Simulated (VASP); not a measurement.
# Ti3Pt (Pm-3n) in VASP: further runs, part 2 of 2

VASP 6.6.1. Earlier steps stand in the parts before.

### 3 Relaxation of cell and atoms, r2SCAN

Input file INCAR:

```
SYSTEM = Ti3Pt
PREC = Accurate ; ENCUT = 600
EDIFF = 1E-7 ; ISMEAR = 1
SIGMA = 0.1 ; LREAL = .False.
LASPH = .True. ; NELM = 80
ALGO = Normal ; ISIF = 3
LWAVE = .False. ; LCHARG = .False.
METAGGA = R2SCAN ; LMIXTAU = .True.
IBRION = 2 ; NSW = 90
EDIFFG = -0.005 ; KPAR = 2
```

Input file KPOINTS:

```
regular mesh
0
Gamma
  8 8 8
  0 0 0
```

Input file POSCAR:

```
Ti3Pt                                   
1.0
    5.0276142677     -0.0000000000     -0.0000000000
   -0.0000000000      5.0276142677      0.0000000000
    0.0000000000      0.0000000000      5.0276142677
  Ti              Pt            
     6     2
Direct
     0.2500000000000000    0.0000000000000000    0.5000000000000000
     0.5000000000000000    0.7500000000000000    0.0000000000000000
     0.7500000000000000    0.0000000000000000    0.5000000000000000
     0.5000000000000000    0.2500000000000000    0.0000000000000000
     0.0000000000000000    0.5000000000000000    0.7500000000000000
     0.0000000000000000    0.5000000000000000    0.2500000000000000
     0.0000000000000000    0.0000000000000000    0.0000000000000000
     0.5000000000000000    0.5000000000000000    0.5000000000000000
```

Potentials or basis: VASP PAW PBE potentials, release 64 (Ti_sv, Pt).

Run with:

```
cat potpaw_PBE.64/Ti_sv/POTCAR potpaw_PBE.64/Pt/POTCAR > POTCAR
mpirun -np 2 vasp_std > vasp.out
```

OUTCAR:

```text
SYSTEM = Ti3Pt
   PREC = Accurate
   ENCUT = 600
   EDIFF = 1E-7
   ISMEAR = 1
   LREAL = .False.
   LASPH = .True.
   NELM = 80
   ISIF = 3
   METAGGA = R2SCAN
   IBRION = 2
   NSW = 90
   EDIFFG = -0.005

 ion  position               nearest neighbor table
   1  0.250  0.000  0.500-   3 2.51   3 2.51   8 2.81   7 2.81   8 2.81   7 2.81
   2  0.500  0.750  0.000-   4 2.51   4 2.51   8 2.81   8 2.81   7 2.81   7 2.81
   3  0.750  0.000  0.500-   1 2.51   1 2.51   8 2.81   7 2.81   8 2.81   7 2.81
   4  0.500  0.250  0.000-   2 2.51   2 2.51   8 2.81   8 2.81   7 2.81   7 2.81
   5  0.000  0.500  0.750-   6 2.51   6 2.51   8 2.81   7 2.81   7 2.81   8 2.81
   6  0.000  0.500  0.250-   5 2.51   5 2.51   8 2.81   7 2.81   7 2.81   8 2.81
   7  0.000  0.000  0.000-   1 2.81   2 2.81   3 2.81   4 2.81   5 2.81   6 2.81   1 2.81   3 2.81
                             5 2.81   6 2.81   2 2.81   4 2.81
   8  0.500  0.500  0.500-   1 2.81   2 2.81   3 2.81   4 2.81   5 2.81   6 2.81   2 2.81   4 2.81
                             1 2.81   3 2.81   5 2.81   6 2.81

  LATTYP: Found a simple cubic cell.
 ALAT       =     5.0276142677

  Lattice vectors:

 A1 = (   5.0276142677,   0.0000000000,   0.0000000000)
 A2 = (   0.0000000000,   5.0276142677,   0.0000000000)
 A3 = (   0.0000000000,   0.0000000000,   5.0276142677)

Analysis of symmetry for initial positions (statically):
=====================================================================
 Subroutine PRICEL returns:
 Original cell was already a primitive cell.

 Routine SETGRP: Setting up the symmetry group for a
 simple cubic supercell.

 Subroutine GETGRP returns: Found 48 space group operations
 (whereof 24 operations were pure point group operations)
 out of a pool of 48 trial point group operations.

The static configuration has the point symmetry T_h .
 The point group associated with its full space group is O_h .

Analysis of symmetry for dynamics (positions and initial velocities):
=====================================================================
 Subroutine PRICEL returns:
 Original cell was already a primitive cell.

 Routine SETGRP: Setting up the symmetry group for a
 simple cubic supercell.

 Subroutine GETGRP returns: Found 48 space group operations
 (whereof 24 operations were pure point group operations)
 out of a pool of 48 trial point group operations.

The dynamic configuration has the point symmetry T_h .
 The point group associated with its full space group is O_h .

 Subroutine INISYM returns: Found 48 space group operations
 (whereof 24 operations are pure point group operations),
 and found     1 'primitive' translations

----------------------------------------------------------------------------------------

                                     Primitive cell

  volume of cell :     127.0825

  direct lattice vectors                    reciprocal lattice vectors
     5.027614268  0.000000000  0.000000000     0.198901496  0.000000000  0.000000000
     0.000000000  5.027614268  0.000000000     0.000000000  0.198901496  0.000000000
     0.000000000  0.000000000  5.027614268     0.000000000  0.000000000  0.198901496

  length of vectors
     5.027614268  5.027614268  5.027614268     0.198901496  0.198901496  0.198901496

[... 74 lines left out ...]
   k-points           NKPTS =     35   k-points in BZ     NKDIM =     35   number of bands    NBANDS=     55
   number of dos      NEDOS =    301   number of ions     NIONS =      8
   total plane-waves  NPLWV =  64000
   dimension x,y,z NGX =    40 NGY =   40 NGZ =   40
   dimension x,y,z NGXF=    80 NGYF=   80 NGZF=   80
   ions per type =               6   2
   NGX,Y,Z   is equivalent  to a cutoff of  13.23, 13.23, 13.23 a.u.
   NGXF,Y,Z  is equivalent  to a cutoff of  26.45, 26.45, 26.45 a.u.
 SYSTEM =  Ti3Pt
   PREC   = accura    normal or accurate (medium, high low for compatibility)
   ISTART =      0    job   : 0-new  1-cont  2-samecut
   ICHARG =      2    charge: 1-file 2-atom 10-const
   ISPIN  =      1    spin polarized calculation?
   LNONCOLLINEAR =      F non collinear calculations
   LSORBIT =      F    spin-orbit coupling
   LASPH  =      T    aspherical Exc in radial PAW
   ENCUT  =  600.0 eV  44.10 Ry    6.64 a.u.  10.04 10.04 10.04*2*pi/ulx,y,z
   NELM   =     80;   NELMIN=  2; NELMDL= -5     # of ELM steps
   EDIFF  = 0.1E-06   stopping-criterion for ELM
   LREAL  =      F    real-space projection
   EDIFFG = -.5E-02   stopping-criterion for IOM
   NSW    =     90    number of steps for IOM
   IBRION =      2    ionic relax: 0-MD 1-quasi-New 2-CG
   NFREE  =      1    steps in history (QN), initial steepest desc. (CG)
   ISIF   =      3    stress and relaxation
   ISYM   =      2    0-nonsym 1-usesym 2-fastsym
   POTIM  = 0.5000    time-step for ionic-motion
   TEBEG  =    0.0;   TEEND  =   0.0 temperature during run
   PSTRESS=    0.0 pullay stress
   NELECT =      92.0000    total number of electrons
   NUPDOWN=      -1.0000    fix difference up-down
   EMIN   =  10.00;   EMAX   =-10.00  energy-range for DOS
   EFERMI =   0.00;   METHOD = LEGACY
   ISMEAR =     1;   SIGMA  =   0.10  broadening in eV -4-tet -1-fermi 0-gaus
   EFERMI_NEDOS =   21; number of points for ismear=-14 and -15
   IALGO  =     38    algorithm
   IMIX   =      4    mixing-type and parameters
     AMIX     =   0.40;   BMIX     =  1.00
     AMIX_MAG =   1.60;   BMIX_MAG =  1.00
  volume/ion in A,a.u.               =      15.89       107.20
  Fermi-wavevector in a.u.,A,eV,Ry     =   1.469971  2.777843 29.399677  2.160815
  Thomas-Fermi vector in A             =   2.585284
   LORBIT       =      0    0 simple, 1 ext, 2 COOP (PROOUT), +10 PAW based schemes
   METAGGA = R2SCAN    functional components
   LHFCALC =     F    Hartree Fock is set to
   AEXX    =    0.0000 exact exchange contribution
   IVDW    =     0    specifies the selected vdW correction
   LEPSILON=     F    determine dielectric tensor
   LRPA    =     F    only Hartree local field effects (RPA)
 conjugate gradient relaxation of ions
 non-spin polarized calculation
 Methfessel and Paxton  Order N= 1 SIGMA  =   0.10
  energy-cutoff  :      600.00
  volume of cell :      127.08
 maximum number of plane-waves:      4272
   NGX = 21   NGY = 21   NGZ = 21

 number of electron      92.0000001 magnetization

 Free energy of the ion-electron system (eV)
  ---------------------------------------------------
  ext. energy  EPLUGINS =         0.00000000
  ---------------------------------------------------
  free energy    TOTEN  =      -186.28911652 eV

  energy without entropy =     -186.29060401  energy(sigma->0) =     -186.28961235

 E-fermi :   9.4157     XC(G=0): -13.2558

 val. band max:        9.4016909190   @ k =   0.2500   0.2500   0.1250
 cond. band min:       9.4266173289   @ k =   0.5000   0.5000   0.5000
 fundamental gap:      0.0249264100
 Fermi energy:         9.4156614679

 k-point     1 :       0.0000    0.0000    0.0000
  band No.  band energies     occupation
      1     -49.4997      2.00000
      2     -49.4345      2.00000
      3     -49.4345      2.00000
      4     -49.2525      2.00000
      5     -49.2525      2.00000
      6     -49.2525      2.00000
[... 1381 lines left out ...]
     54      11.3467     -0.00000
     55      11.5364      0.00000

 [... further k-points ...]

------------------------ aborting loop because EDIFF is reached ----------------------------------------

  FORCE on cell =-STRESS in cart. coord.  units (eV):
  Direction    XX          YY          ZZ          XY          YZ          ZX
  --------------------------------------------------------------------------------------
  -------------------------------------------------------------------------------------
  Total       -0.0013611     -0.0013611     -0.0013611     -0.0000000     -0.0000000      0.0000000
  in kB       -0.0171601     -0.0171601     -0.0171601     -0.0000000     -0.0000000      0.0000000
  external PRESSURE =      -0.0171601 kB  Pullay stress =       0.0000000 kB

 VOLUME and BASIS-vectors are now :
 -----------------------------------------------------------------------------
  energy-cutoff  :      600.00
  volume of cell :      127.08
      direct lattice vectors                 reciprocal lattice vectors
     5.027614268  0.000000000  0.000000000     0.198901496  0.000000000  0.000000000
     0.000000000  5.027614268  0.000000000     0.000000000  0.198901496  0.000000000
     0.000000000  0.000000000  5.027614268     0.000000000  0.000000000  0.198901496

 POSITION                                       TOTAL-FORCE (eV/Angst)
 -----------------------------------------------------------------------------------
      1.25690      0.00000      2.51381         0.000000     -0.000000      0.000000
      2.51381      3.77071      0.00000         0.000000     -0.000000     -0.000000
      3.77071      0.00000      2.51381        -0.000000      0.000000     -0.000000
      2.51381      1.25690      0.00000        -0.000000     -0.000000      0.000000
      0.00000      2.51381      3.77071         0.000000      0.000000     -0.000000
      0.00000      2.51381      1.25690         0.000000      0.000000     -0.000000
      0.00000      0.00000      0.00000        -0.000000     -0.000000     -0.000000
      2.51381      2.51381      2.51381        -0.000000     -0.000000     -0.000000
 -----------------------------------------------------------------------------------
    total drift:                                0.000000     -0.000000      0.000000

  FREE ENERGIE OF THE ION-ELECTRON SYSTEM (eV)
  ---------------------------------------------------
  free  energy   TOTEN  =      -186.2891165220 eV

  energy  without entropy=     -186.2906040114  energy(sigma->0) =     -186.28961235

 reached required accuracy - stopping structural energy minimisation
```

It took 8.7 min on 2 MPI ranks of Intel Xeon Platinum 8488C (Sapphire Rapids), shared host; peak memory 0.41 GiB.

What came out:

* Free energy: -186.2891 eV
* Pressure after relaxing: 0.0 GPa
* Band gap on the k mesh: none (metal or under the smearing width)

Final structure:
```yaml
crystal:
  lattice:
    - [5.02761, 0.00000, 0.00000]
    - [0.00000, 5.02761, 0.00000]
    - [0.00000, 0.00000, 5.02761]
  atoms:
    - { symbol: Ti, position: [0.25000, 0.00000, 0.50000] }
    - { symbol: Ti, position: [0.50000, 0.75000, 0.00000] }
    - { symbol: Ti, position: [0.75000, 0.00000, 0.50000] }
    - { symbol: Ti, position: [0.50000, 0.25000, 0.00000] }
    - { symbol: Ti, position: [0.00000, 0.50000, 0.75000] }
    - { symbol: Ti, position: [0.00000, 0.50000, 0.25000] }
    - { symbol: Pt, position: [0.00000, 0.00000, 0.00000] }
    - { symbol: Pt, position: [0.50000, 0.50000, 0.50000] }
```

Caveat: the relaxation stopped at its first step, so nothing moved; the PAW data sets were made with another functional, which shifts forces and pressure a little. The run has no spin-orbit coupling, so splittings on Pt are missing.

### 4 Relaxation of cell and atoms, PBEsol

Input file INCAR:

```
  ALGO = Normal
  EDIFF = 1E-6
  EDIFFG = -0.01
  ENCUT = 600
  GGA = PS
  IBRION = 2
  ISIF = 3
  ISMEAR = 1
  KPAR = 2
  LASPH = T
  LCHARG = F
  LREAL = F
  LWAVE = F
  NELM = 80
  NSW = 90
  PREC = Accurate
  SIGMA = 0.1
```

Input file KPOINTS:

```
k-points
0
Gamma
  8 8 8
```

Input file POSCAR:

```
Ti3Pt
1.0
    5.0300000000      0.0000000000      0.0000000000
    0.0000000000      5.0300000000      0.0000000000
    0.0000000000      0.0000000000      5.0300000000
Ti Pt
6 2
Direct
    0.2500000000      0.0000000000      0.5000000000
    0.5000000000      0.7500000000      0.0000000000
    0.7500000000      0.0000000000      0.5000000000
    0.5000000000      0.2500000000      0.0000000000
    0.0000000000      0.5000000000      0.7500000000
    0.0000000000      0.5000000000      0.2500000000
    0.0000000000      0.0000000000      0.0000000000
    0.5000000000      0.5000000000      0.5000000000
```

Run with:

```
cat potpaw_PBE.64/Ti_sv/POTCAR potpaw_PBE.64/Pt/POTCAR > POTCAR
mpirun -np 2 vasp_std > vasp.out
```

It took 2.9 min on 2 MPI ranks of Intel Xeon 6975P-C (Granite Rapids), shared host; peak memory 0.4 GiB.

It converged, with:

| Quantity | Value |
| --- | --- |
| Free energy | -69.3817 eV |
| Relaxed volume | 15.43 Å³/atom |
| Relaxed cell | a = 4.979 Å, b = 4.979 Å, c = 4.979 Å, α = 90.00°, β = 90.00°, γ = 90.00° |
| Space group after relaxing (to 0.05 Å) | Pm-3n (No. 223) |
| Energy gained by relaxing | 7.7 meV/atom |
| Ionic steps | 3 |
| Pressure after relaxing | 0.0 GPa |
| Band gap on the k mesh | none (metal or under the smearing width) |

Step by step:
| step | energy change (eV) | largest force (eV/Å) | pressure (GPa) | volume (Å³) |
| --- | --- | --- | --- | --- |
| 1 | 0.0000 | 0.0000 | -4.98 | 127.26 |
| 2 | 0.0562 | 0.0000 | 7.80 | 118.37 |
| 3 | -0.0617 | 0.0000 | -0.01 | 123.43 |

Final structure:
```
CELL_PARAMETERS angstrom
4.97903 0.00000 0.00000
0.00000 4.97903 0.00000
0.00000 0.00000 4.97903
ATOMIC_POSITIONS crystal
Ti 0.25000 0.00000 0.50000
Ti 0.50000 0.75000 0.00000
Ti 0.75000 0.00000 0.50000
Ti 0.50000 0.25000 0.00000
Ti 0.00000 0.50000 0.75000
Ti 0.00000 0.50000 0.25000
Pt 0.00000 0.00000 0.00000
Pt 0.50000 0.50000 0.50000
```

Levels at points of the mesh, in eV from the Fermi level:
| k point | band 43 | band 44 | band 45 | band 46 | band 47 | band 48 | band 49 | band 50 |
| --- | --- | --- | --- | --- | --- | --- | --- | --- |
| (0.00, 0.00, 0.00) | -0.90 | -0.82 | -0.82 | -0.82 | -0.38 | -0.38 | -0.38 | 1.08 |
| (0.50, 0.00, 0.00) | -0.58 | -0.58 | 0.15 | 0.15 | 0.27 | 0.27 | 0.84 | 0.84 |
| (0.50, 0.50, 0.00) | -0.40 | -0.36 | -0.18 | 0.14 | 0.14 | 1.00 | 1.00 | 1.12 |
| (0.50, 0.50, 0.50) | 0.01 | 0.01 | 0.01 | 0.01 | 0.01 | 0.01 | 1.68 | 1.68 |

Caveat: the PAW data sets were made with another functional, which shifts forces and pressure a little. Spin-orbit coupling is left out, which matters for the levels of Pt.

### 5 Relaxation of cell and atoms, PBEsol

This run uses another cell than the first one, of 15.43 Å³/atom, 0.970 times its volume.

Changes to INCAR since step 4:

```diff
@@ -1,4 +1,4 @@
   ALGO = Normal
-  EDIFF = 1E-6
-  EDIFFG = -0.01
+  EDIFF = 1E-7
+  EDIFFG = -0.005
   ENCUT = 600
```

KPOINTS is that of step 4.

Input file POSCAR:

```
Ti3Pt                                   
1.0
    4.9790320535     -0.0000000000      0.0000000000
    0.0000000000      4.9790320535      0.0000000000
    0.0000000000      0.0000000000      4.9790320535
  Ti              Pt            
     6     2
Direct
     0.2500000000000000    0.0000000000000000    0.5000000000000000
     0.5000000000000000    0.7500000000000000    0.0000000000000000
     0.7500000000000000    0.0000000000000000    0.5000000000000000
     0.5000000000000000    0.2500000000000000    0.0000000000000000
     0.0000000000000000    0.5000000000000000    0.7500000000000000
     0.0000000000000000    0.5000000000000000    0.2500000000000000
     0.0000000000000000    0.0000000000000000    0.0000000000000000
     0.5000000000000000    0.5000000000000000    0.5000000000000000
```

Potentials or basis: VASP PAW PBE potentials, release 64 (Ti_sv, Pt).

Run with:

```
cat potpaw_PBE.64/Ti_sv/POTCAR potpaw_PBE.64/Pt/POTCAR > POTCAR
mpirun -np 2 vasp_std > vasp.out
```

OUTCAR:

```text
EDIFF = 1E-7
   EDIFFG = -0.005
   ENCUT = 600
   GGA = PS
   IBRION = 2
   ISIF = 3
   ISMEAR = 1
   LASPH = T
   LREAL = F
   NELM = 80
   NSW = 90
   PREC = Accurate

 ion  position               nearest neighbor table
   1  0.250  0.000  0.500-   3 2.49   3 2.49   8 2.78   7 2.78   8 2.78   7 2.78
   2  0.500  0.750  0.000-   4 2.49   4 2.49   8 2.78   8 2.78   7 2.78   7 2.78
   3  0.750  0.000  0.500-   1 2.49   1 2.49   8 2.78   7 2.78   8 2.78   7 2.78
   4  0.500  0.250  0.000-   2 2.49   2 2.49   8 2.78   8 2.78   7 2.78   7 2.78
   5  0.000  0.500  0.750-   6 2.49   6 2.49   8 2.78   7 2.78   7 2.78   8 2.78
   6  0.000  0.500  0.250-   5 2.49   5 2.49   8 2.78   7 2.78   7 2.78   8 2.78
[... 1615 lines left out ...]

 VOLUME and BASIS-vectors are now :
 -----------------------------------------------------------------------------
  energy-cutoff  :      600.00
  volume of cell :      123.43
      direct lattice vectors                 reciprocal lattice vectors
     4.979032054  0.000000000  0.000000000     0.200842250  0.000000000  0.000000000
     0.000000000  4.979032054  0.000000000     0.000000000  0.200842250  0.000000000
     0.000000000  0.000000000  4.979032054     0.000000000  0.000000000  0.200842250

 POSITION                                       TOTAL-FORCE (eV/Angst)
 -----------------------------------------------------------------------------------
      1.24476      0.00000      2.48952         0.000000      0.000000     -0.000000
      2.48952      3.73427      0.00000         0.000000     -0.000000     -0.000000
      3.73427      0.00000      2.48952        -0.000000     -0.000000      0.000000
      2.48952      1.24476      0.00000         0.000000      0.000000      0.000000
      0.00000      2.48952      3.73427        -0.000000      0.000000     -0.000000
      0.00000      2.48952      1.24476        -0.000000     -0.000000      0.000000
      0.00000      0.00000      0.00000        -0.000000     -0.000000      0.000000
      2.48952      2.48952      2.48952        -0.000000     -0.000000      0.000000
 -----------------------------------------------------------------------------------
    total drift:                                0.000000     -0.000000      0.000000

  FREE ENERGIE OF THE ION-ELECTRON SYSTEM (eV)
  ---------------------------------------------------
  free  energy   TOTEN  =       -69.3799066750 eV

  energy  without entropy=      -69.3838418440  energy(sigma->0) =      -69.38121840

 reached required accuracy - stopping structural energy minimisation
```

CONTCAR:

```text
Ti3Pt
   1.00000000000000
     4.9790320535000001    0.0000000000000000    0.0000000000000000
     0.0000000000000000    4.9790320535000001    0.0000000000000000
     0.0000000000000000    0.0000000000000000    4.9790320535000001
  Ti              Pt
     6     2
Direct
     0.2500000000000000    0.0000000000000000    0.5000000000000000
     0.5000000000000000    0.7500000000000000    0.0000000000000000
     0.7500000000000000    0.0000000000000000    0.5000000000000000
     0.5000000000000000    0.2500000000000000    0.0000000000000000
     0.0000000000000000    0.5000000000000000    0.7500000000000000
     0.0000000000000000    0.5000000000000000    0.2500000000000000
     0.0000000000000000    0.0000000000000000    0.0000000000000000
     0.5000000000000000    0.5000000000000000    0.5000000000000000

  0.00000000E+00  0.00000000E+00  0.00000000E+00
  0.00000000E+00  0.00000000E+00  0.00000000E+00
  0.00000000E+00  0.00000000E+00  0.00000000E+00
  0.00000000E+00  0.00000000E+00  0.00000000E+00
  0.00000000E+00  0.00000000E+00  0.00000000E+00
  0.00000000E+00  0.00000000E+00  0.00000000E+00
  0.00000000E+00  0.00000000E+00  0.00000000E+00
  0.00000000E+00  0.00000000E+00  0.00000000E+00
```

Wall time 63 s (2 MPI ranks of Intel Xeon 6975P-C (Granite Rapids), shared host); peak memory 0.38 GiB.

What came out:

| Property | Result |
| --- | --- |
| Free energy | -69.3799 eV |
| Pressure after relaxing | -0.1 GPa |
| Band gap on the k mesh | none (metal or under the smearing width) |

Final structure:
```
CELL_PARAMETERS angstrom
4.97903 0.00000 0.00000
0.00000 4.97903 0.00000
0.00000 0.00000 4.97903
ATOMIC_POSITIONS crystal
Ti 0.25000 0.00000 0.50000
Ti 0.50000 0.75000 0.00000
Ti 0.75000 0.00000 0.50000
Ti 0.50000 0.25000 0.00000
Ti 0.00000 0.50000 0.75000
Ti 0.00000 0.50000 0.25000
Pt 0.00000 0.00000 0.00000
Pt 0.50000 0.50000 0.50000
```

Levels at points of the mesh, in eV from the Fermi level:
| k point | band 42 | band 43 | band 44 | band 45 | band 46 | band 47 | band 48 | band 49 | band 50 | band 51 |
| --- | --- | --- | --- | --- | --- | --- | --- | --- | --- | --- |
| (0.00, 0.00, 0.00) | -0.96 | -0.90 | -0.82 | -0.82 | -0.82 | -0.38 | -0.38 | -0.38 | 1.08 | 1.08 |
| (0.50, 0.00, 0.00) | -1.06 | -0.58 | -0.58 | 0.15 | 0.15 | 0.27 | 0.27 | 0.84 | 0.84 | 1.05 |
| (0.50, 0.50, 0.00) | -0.42 | -0.40 | -0.36 | -0.18 | 0.14 | 0.14 | 1.00 | 1.00 | 1.12 | 1.69 |
| (0.50, 0.50, 0.50) | -1.14 | 0.01 | 0.01 | 0.01 | 0.01 | 0.01 | 0.01 | 1.68 | 1.68 | 1.68 |

Caveat: the relaxation stopped at its first step, so nothing moved; the PAW data sets were made with another functional, which shifts forces and pressure a little. The run has no spin-orbit coupling, so splittings on Pt are missing.
